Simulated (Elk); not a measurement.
TiCo₃: Kohn–Sham core eigenvalues

```
Ti Co
1.0
     3.58679    0.00000    0.00000
     0.00000    3.58679    0.00000
     0.00000    0.00000    3.58679
Ti Co
1 3
Direct
  0.00000 0.00000 0.00000
  0.50000 0.50000 0.00000
  0.50000 0.00000 0.50000
  0.00000 0.50000 0.50000
```

Atom numbers follow the list: Ti1, Co2, Co3, Co4.

Structure from Materials Project entry mp-608 (possibly hypothetical), not relaxed further.

Runs of this kind can end on a higher state of the open shell or of the magnetic order, so this needn't be the ground state of the method.

Level of theory: DFT, PBE, all-electron APW+lo, Dirac cores, scalar-relativistic bands in Elk 11.2.3 with local patches.

The runs use a Γ-centred 8×8×8 k mesh, Fermi–Dirac smearing of 0.0816 eV, R·Kmax = 8 on the mean sphere radius, lmax = 10, spin-polarised from start moments Ti1 down, Co2 up, Co3 up, Co4 up, ending with a cell moment of 2.45 μB; no run of a second program bears this one out, and levels, gaps and moments can depend on Elk's basis and start.

Levels are Kohn–Sham eigenvalues in eV below the Fermi level. Cores are solved by the Dirac equation on point nuclei, without Breit or QED terms; the bands are scalar-relativistic. These are initial-state values: measured binding energies are usually larger (except deep s levels of the heaviest atoms), while splittings and shifts carry over better.

Ti1 (sphere radius 2.20 bohr, 20.07 e inside): 1s 4861.8, 2s 530.82, 2p1/2 441.97, 2p3/2 436.20
Co2 (sphere radius 2.20 bohr, 25.85 e inside): 1s 7584.0, 2s 891.21, 2p1/2 772.11, 2p3/2 757.29, 3s 94.74

What are the spin–orbit splittings of the core shells of Ti1?

2p 5.8 eV.

Cost: the Elk run behind this (4 atoms in its input) took 20 min of wall time on one thread (processor not recorded).
